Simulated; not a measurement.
# Ag on a Li site in Li₂Se

Level of theory: DFT PBE, scalar-relativistic, plane waves, PAW. Settings: 420 eV cutoff, 2×2×2 k-mesh, shifted by half a step, Gaussian smearing of 0.01 eV, collinear spin in charge +1, -1 alone.

Host crystal, relaxed:

```cif
data_structure
_symmetry_space_group_name_H-M 'P 1'
_symmetry_Int_Tables_number 1
_cell_length_a 4.2470
_cell_length_b 4.2470
_cell_length_c 4.2470
_cell_angle_alpha 60.000
_cell_angle_beta 60.000
_cell_angle_gamma 60.000
_cell_volume 54.17
loop_
_atom_site_label
_atom_site_type_symbol
_atom_site_fract_x
_atom_site_fract_y
_atom_site_fract_z
_atom_site_occupancy
Li1 Li 0.75000 0.75000 0.75000 1
Li2 Li 0.25000 0.25000 0.25000 1
Se1 Se 0.00000 0.00000 0.00000 1
```

Supercell of 48 atoms, rows in host cell vectors: 1 -3 1; 1 1 -3; 1 1 1. Atoms relax at the host's cell, keeping the symmetry that the supercell leaves at the site. The cell is small, so energies carry finite-size errors of tenths of an eV. The host's Kohn–Sham gap is 2.98 eV. Atoms are taken from and returned to the elements' standard states. Charged cells are corrected for image charges with the computed static dielectric tensor (mean 8.2) and aligned with the host's potential at far atoms (alignment terms reach 0.39 eV; the program doubts the alignment in some charges, where it is up to 0.39 eV). No band-filling term is added, and the Fermi level counts from the host's valence band top.

Defect: Ag on a Li site at (0.750, 0.750, 0.750) of the host cell.

Q: What is the formation energy of the neutral defect?

A: 1.81 eV.

Q: Does the neutral defect carry a moment, and how do its surroundings relax?

A: The neutral run had no spin polarisation, so a moment wasn't tested. The nearest neighbours before are 4 Se at 2.60 Å, 6 Li at 3.00 Å; after relaxation the atoms near the site are 4 Se at 2.70 Å, 6 Li at 2.97 Å; the largest move is 0.10 Å.

Q: Charges +1, 0, -1 were computed. Which is stable where in the gap?

A: Among the charges computed the stable one is 0 at the valence band top and stays so across the gap. In charge +1, -1 the extra carrier would gain by moving to a band edge of the host, so it isn't bound in the gap. In charge +1, -1 the cell has partly filled bands: a level of the defect may be part filled, the carrier may sit in the host's bands, or levels may cross between the k points, so transitions that involve it are doubtful. Levels between neighbouring charges: (+1/0) -0.33 eV, (0/-1) 3.52 eV.

Timing: 7 of the runs behind this took 3.3 s to 4.1 min of wall time each (median 11 s), on 1 to 4 threads of Arm Neoverse V1 (where recorded). Among them: PBE single point, 11 s on 4 threads; PBE relaxation (3 runs), 1.8 to 4.1 min each on 4 threads. Launch command of the longest: `dft run input.yaml --threads 4 --pin off --max-ram 6144MiB --backend cpu --events-out ev --progress --plain --runs-dir out`. Each time covers all that its run computed. Some machines were shared, and the program was a development build.
